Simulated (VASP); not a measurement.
# HfSeS (P3m1) in VASP: further runs

Aim: see how the results for HfSeS move with the level of theory and the settings. Levels: PBE, B3LYP. Tasks: single point.

Program: VASP 6.6.1. These are calculated values, not measurements. Logs are shortened: lines on timing, memory, paths and dates and some standing lists are left out, and cuts for length are marked.

### 1 The structure

Symmetry: P3m1, No. 156, trigonal system. The conventional cell has a = 3.702 Å, b = 3.702 Å, c = 6.283 Å, α = 90.00°, β = 90.00°, γ = 120.00°. Hf (site symmetry 3m) has 3 S at 2.54 Å and 3 Se at 2.67 Å as nearest neighbours. Se (site symmetry 3m) has 3 Hf at 2.67 Å as nearest neighbours. S (site symmetry 3m) is surrounded by 3 Hf at 2.54 Å.

The cell comes from a database or a generator and needn't be the stable form of this composition.

### 2 Single point, PBE

Contents of INCAR:

```
PREC     = Accurate       # precision mode
ENCUT    = 520            # plane-wave cutoff, eV
EDIFF    = 1E-6           # SCF threshold, eV
ISMEAR   = 0              # smearing method
SIGMA    = 0.01           # smearing width, eV
LREAL    = False          # projectors in reciprocal space
LASPH    = True           # aspherical terms in the spheres
NELM     = 100            # most SCF steps
ALGO     = Fast           # electronic algorithm
ISIF     = 2              # what is computed and relaxed
LWAVE    = False          # write WAVECAR
LCHARG   = False          # write CHGCAR
GGA      = PE             # functional
NBANDS   = 18             # bands
```

Contents of KPOINTS:

```
Automatic mesh
0
Gamma
  4 4 2
```

Contents of POSCAR:

```
HfSeS
1.0
    3.7020000000      0.0000000000      0.0000000000
   -1.8510000000      3.2061000000      0.0000000000
    0.0000000000      0.0000000000      6.2832000000
Hf Se S
1 1 1
Direct
    0.6666666667      0.3333333333      0.9881000000
    0.0000000000      0.0000000000      0.2425000000
    0.3333333333      0.6666666667      0.7694000000
```

Potentials or basis: VASP PAW PBE potentials, release 64 (Hf_pv, Se, S).

On the command line:

```console
$ cat potpaw_PBE.64/Hf_pv/POTCAR potpaw_PBE.64/Se/POTCAR potpaw_PBE.64/S/POTCAR > POTCAR
$ mpirun -np 1 vasp_std > vasp.out
```

OUTCAR:

```text
PREC = Accurate
   ENCUT = 520
   EDIFF = 1E-6
   ISMEAR = 0
   LREAL = False
   LASPH = True
   NELM = 100
   ISIF = 2
   GGA = PE

 ion  position               nearest neighbor table
   1  0.667  0.333  0.988-   3 2.54   3 2.54   3 2.54   2 2.67   2 2.67   2 2.67
   2  0.000  0.000  0.242-   1 2.67   1 2.67   1 2.67
   3  0.333  0.667  0.769-   1 2.54   1 2.54   1 2.54

  LATTYP: Found a base centered orthorhombic cell.
 ALAT       =     3.7020000000
 B/A-ratio  =     1.7320907618
 C/A-ratio  =     1.6972447326

  Lattice vectors:

 A1 = (   1.8510000000,  -3.2061000000,   0.0000000000)
 A2 = (   1.8510000000,   3.2061000000,   0.0000000000)
 A3 = (   0.0000000000,   0.0000000000,   6.2832000000)

Analysis of symmetry for initial positions (statically):
=====================================================================
 Subroutine PRICEL returns:
 Original cell was already a primitive cell.

 Routine SETGRP: Setting up the symmetry group for a
 base centered orthorhombic supercell.

 Subroutine GETGRP returns: Found  2 space group operations
 (whereof  2 operations were pure point group operations)
 out of a pool of  8 trial point group operations.

The static configuration has the point symmetry C_1h.

Analysis of symmetry for dynamics (positions and initial velocities):
=====================================================================
 Subroutine PRICEL returns:
 Original cell was already a primitive cell.

 Routine SETGRP: Setting up the symmetry group for a
 base centered orthorhombic supercell.

 Subroutine GETGRP returns: Found  2 space group operations
 (whereof  2 operations were pure point group operations)
 out of a pool of  8 trial point group operations.

The dynamic configuration has the point symmetry C_1h.

 Subroutine INISYM returns: Found  2 space group operations
 (whereof  2 operations are pure point group operations),
 and found     1 'primitive' translations

----------------------------------------------------------------------------------------

                                     Primitive cell

  volume of cell :      74.5752

  direct lattice vectors                    reciprocal lattice vectors
     3.702000000  0.000000000  0.000000000     0.270124257  0.155952715  0.000000000
    -1.851000000  3.206100000  0.000000000     0.000000000  0.311905430  0.000000000
     0.000000000  0.000000000  6.283200000     0.000000000  0.000000000  0.159154571

  length of vectors
     3.702000000  3.702064047  6.283200000     0.311910826  0.311905430  0.159154571

  position of ions in fractional coordinates (direct lattice)
[... 73 lines left out ...]
   NSW    =      0    number of steps for IOM
   IBRION =     -1    ionic relax: 0-MD 1-quasi-New 2-CG
   NFREE  =      0    steps in history (QN), initial steepest desc. (CG)
   ISIF   =      2    stress and relaxation
   ISYM   =      2    0-nonsym 1-usesym 2-fastsym
   POTIM  = 0.5000    time-step for ionic-motion
   TEBEG  =    0.0;   TEEND  =   0.0 temperature during run
   PSTRESS=    0.0 pullay stress
   NELECT =      22.0000    total number of electrons
   NUPDOWN=      -1.0000    fix difference up-down
   EMIN   =  10.00;   EMAX   =-10.00  energy-range for DOS
   EFERMI =   0.00;   METHOD = LEGACY
   ISMEAR =     0;   SIGMA  =   0.01  broadening in eV -4-tet -1-fermi 0-gaus
   EFERMI_NEDOS =   21; number of points for ismear=-14 and -15
   IALGO  =     68    algorithm
   IMIX   =      4    mixing-type and parameters
     AMIX     =   0.40;   BMIX     =  1.00
     AMIX_MAG =   1.60;   BMIX_MAG =  1.00
  volume/ion in A,a.u.               =      24.86       167.75
  Fermi-wavevector in a.u.,A,eV,Ry     =   1.089810  2.059443 16.159458  1.187687
  Thomas-Fermi vector in A             =   2.226022
   LORBIT       =      0    0 simple, 1 ext, 2 COOP (PROOUT), +10 PAW based schemes
   GGA     = PE    functional components
   LHFCALC =     F    Hartree Fock is set to
   AEXX    =    0.0000 exact exchange contribution
   IVDW    =     0    specifies the selected vdW correction
   LEPSILON=     F    determine dielectric tensor
   LRPA    =     F    only Hartree local field effects (RPA)
 non-spin polarized calculation
 RMM-DIIS sequential band-by-band and
 Gauss-broadening in eV      SIGMA  =   0.01
  energy-cutoff  :      520.00
  volume of cell :       74.58
 maximum number of plane-waves:      2028
 NGX is ok and might be reduce to    28
   NGX = 13   NGY = 13   NGZ = 23

 number of electron      22.0000000 magnetization

 Free energy of the ion-electron system (eV)
  ---------------------------------------------------
  ext. energy  EPLUGINS =         0.00000000
  ---------------------------------------------------
  free energy    TOTEN  =       -21.83592472 eV

  energy without entropy =      -21.83592472  energy(sigma->0) =      -21.83592472

 E-fermi :   2.9377     XC(G=0):  -9.3062

 val. band max:        2.8730042003   @ k =   0.0000   0.0000   0.0000
 cond. band min:       3.6185598394   @ k =   0.0000   0.5000   0.5000
 fundamental gap:      0.7455556391
 Fermi energy:         2.9376940969

 k-point     1 :       0.0000    0.0000    0.0000
  band No.  band energies     occupation
      1     -28.2998      2.00000
      2     -28.1924      2.00000
      3     -28.1924      2.00000
      4     -10.4530      2.00000
      5      -8.9856      2.00000
      6      -1.9497      2.00000
[... 271 lines left out ...]
      5      -8.8191      2.00000
      6      -2.2491      2.00000
[... 10 lines left out ...]
     17       8.5911      0.00000
     18       9.7257      0.00000

------------------------ aborting loop because EDIFF is reached ----------------------------------------

  FORCE on cell =-STRESS in cart. coord.  units (eV):
  Direction    XX          YY          ZZ          XY          YZ          ZX
  --------------------------------------------------------------------------------------
  -------------------------------------------------------------------------------------
  Total        0.8575040      0.8562130      0.8741308      0.0000000     -0.0002518      0.0000000
  in kB       18.4226608     18.3949255     18.7798734      0.0000000     -0.0054103      0.0000000
  external PRESSURE =      18.5324866 kB  Pullay stress =       0.0000000 kB

 VOLUME and BASIS-vectors are now :
 -----------------------------------------------------------------------------
  energy-cutoff  :      520.00
  volume of cell :       74.58
      direct lattice vectors                 reciprocal lattice vectors
     3.702000000  0.000000000  0.000000000     0.270124257  0.155952715  0.000000000
    -1.851000000  3.206100000  0.000000000     0.000000000  0.311905430  0.000000000
     0.000000000  0.000000000  6.283200000     0.000000000  0.000000000  0.159154571

 POSITION                                       TOTAL-FORCE (eV/Angst)
 -----------------------------------------------------------------------------------
      1.85100      1.06870      6.20843        -0.000000     -0.000026     -0.051879
      0.00000      0.00000      1.52368         0.000000     -0.000065      0.199129
     -0.00000      2.13740      4.83429         0.000000      0.000091     -0.147251
 -----------------------------------------------------------------------------------
    total drift:                                0.000000     -0.000008     -0.000562

  FREE ENERGIE OF THE ION-ELECTRON SYSTEM (eV)
  ---------------------------------------------------
  free  energy   TOTEN  =       -21.8359247206 eV

  energy  without entropy=      -21.8359247206  energy(sigma->0) =      -21.83592472
```

OSZICAR:

```text
N       E                     dE             d eps       ncg     rms          rms(c)
DAV:   1     0.947430190187E+02    0.94743E+02   -0.11094E+04   504   0.107E+03
DAV:   2    -0.174289202355E+02   -0.11217E+03   -0.10886E+03   648   0.234E+02
DAV:   3    -0.234352876906E+02   -0.60064E+01   -0.59804E+01   652   0.456E+01
DAV:   4    -0.235047286624E+02   -0.69441E-01   -0.69402E-01   680   0.581E+00
DAV:   5    -0.235059018556E+02   -0.11732E-02   -0.11731E-02   656   0.700E-01    0.476E+01
RMM:   6    -0.219153546937E+02    0.15905E+01   -0.23378E+00   537   0.689E+00    0.327E+01
RMM:   7    -0.220026271142E+02   -0.87272E-01   -0.25372E+00   581   0.760E+00    0.482E+00
RMM:   8    -0.218448395346E+02    0.15779E+00   -0.31135E-01   528   0.336E+00    0.142E+00
RMM:   9    -0.218367291482E+02    0.81104E-02   -0.26903E-02   586   0.105E+00    0.783E-01
RMM:  10    -0.218359035262E+02    0.82562E-03   -0.66233E-03   606   0.485E-01    0.201E-01
RMM:  11    -0.218359071713E+02   -0.36451E-05   -0.87432E-04   653   0.214E-01    0.328E-01
RMM:  12    -0.218359228309E+02   -0.15660E-04   -0.20960E-04   733   0.919E-02    0.121E-01
RMM:  13    -0.218359234732E+02   -0.64225E-06   -0.27838E-05   668   0.369E-02    0.839E-02
RMM:  14    -0.218359246690E+02   -0.11959E-05   -0.69337E-06   590   0.188E-02    0.137E-02
RMM:  15    -0.218359247206E+02   -0.51596E-07   -0.24345E-06   504   0.911E-03
   1 F= -.21835925E+02 E0= -.21835925E+02  d E =-.217754E-21
```

Run time: 11 s. Hardware: 1 thread of Intel Xeon 6975P-C (Granite Rapids), shared host; peak memory 0.19 GiB.

What came out:

```yaml
Free_energy: -21.8359 eV
Pressure: 1.9 GPa
Largest_force: 0.199 eV/Å
Band_gap_on_the_k_mesh: 0.75 eV, indirect (least direct gap 1.58 eV)
```

Forces in eV/Å, atoms in the order of the input:
```
Hf   0.000  0.000 -0.052
Se   0.000  0.000  0.199
S    0.000  0.000 -0.147
```

Caveat: the k mesh is coarse (spacing up to 0.50 Å⁻¹), so the values aren't converged; spin-orbit coupling is left out, which moves the levels of the heavy elements; this functional lacks dispersion, which binds the layers, so the pressure and a relaxed spacing across them are unreliable. Expect the measured gap to be larger: semilocal functionals such as PBE lack the derivative discontinuity.

### 3 Single point, B3LYP

POSCAR is that of step 2.

Contents of INCAR.step1:

```
SYSTEM = HfSeS
  PREC = Accurate
  ENCUT = 520
  EDIFF = 1E-5
  ISMEAR = 0
  SIGMA = 0.01
  LREAL = .FALSE.
  LASPH = .TRUE.
  NELM = 100
  ALGO = Normal
  ISIF = 2
  LWAVE = .TRUE.
  LCHARG = .FALSE.
  NBANDS = 18
  GGA = PE
```

Contents of INCAR.step2:

```
SYSTEM = HfSeS
  PREC = Accurate
  ENCUT = 520
  EDIFF = 1E-7
  ISMEAR = 0
  SIGMA = 0.01
  LREAL = .FALSE.
  LASPH = .TRUE.
  NELM = 100
  ALGO = Normal
  ISIF = 2
  LWAVE = .FALSE.
  LCHARG = .FALSE.
  GGA = B3
  LHFCALC = .TRUE.
  AEXX = 0.2
  AGGAX = 0.72
  AGGAC = 0.81
  ALDAC = 0.19
  PRECFOCK = Normal
  HFRCUT = -1
  NBANDS = 18
  ISTART = 1
```

Contents of KPOINTS:

```
Automatic mesh
0
G
  4 4 2
  0 0 0
```

Potentials or basis: VASP PAW PBE potentials, release 64 (Hf_pv, Se, S).

On the command line:

```console
$ cat potpaw_PBE.64/Hf_pv/POTCAR potpaw_PBE.64/Se/POTCAR potpaw_PBE.64/S/POTCAR > POTCAR
$ cp INCAR.step1 INCAR
$ mpirun -np 1 vasp_std > vasp.out
$ cp INCAR.step2 INCAR
$ mpirun -np 1 vasp_std > vasp.out
```

Wall time 10 min (1 thread of Intel Xeon 6975P-C (Granite Rapids), shared host); peak memory 0.21 GiB.

Results (log left out):

- Free energy: -24.8757 eV
- Pressure: 3.4 GPa
- Largest force: 0.172 eV/Å
- Band gap on the k mesh: 1.94 eV, indirect (least direct gap 2.80 eV)

Forces on the atoms (eV/Å):
```
Hf   0.000  0.000  0.039
Se   0.000  0.000  0.132
S    0.000  0.000 -0.172
```

Stress tensor (GPa, compression positive):
```
3.99 0.00 0.00
0.00 3.98 0.00
0.00 0.00 2.30
```

Levels at points of the mesh, in eV from the valence-band top:
```
           k point  band 7  band 8  band 9  band 10  band 11  band 12  band 13  band 14  band 15  band 16
(0.00, 0.00, 0.00)   -3.27   -3.27   -0.35     0.00     0.00     2.80     2.80     3.45     6.14     6.42
(0.50, 0.00, 0.00)   -3.43   -3.04   -2.90    -2.10    -1.36     2.09     4.78     4.83     6.92     7.24
(0.00, 0.50, 0.00)   -3.43   -3.04   -2.90    -2.10    -1.36     2.09     4.78     4.83     6.92     7.24
(0.00, 0.00, 0.50)   -3.25   -3.25   -2.00    -0.09    -0.09     2.78     2.78     3.72     6.74     6.74
(0.50, 0.00, 0.50)   -3.88   -3.12   -2.77    -1.28    -1.21     1.94     4.76     4.86     6.72     6.80
(0.00, 0.50, 0.50)   -3.88   -3.12   -2.77    -1.28    -1.21     1.94     4.76     4.86     6.72     6.80
```

Caveat: the k mesh is coarse (spacing up to 0.50 Å⁻¹), so the values aren't converged, least of all with exact exchange; the PAW data sets were made with another functional, which shifts forces and pressure a little; spin-orbit coupling is left out, which moves the levels of the heavy elements; this functional lacks dispersion, which binds the layers, so the pressure and a relaxed spacing across them are unreliable.
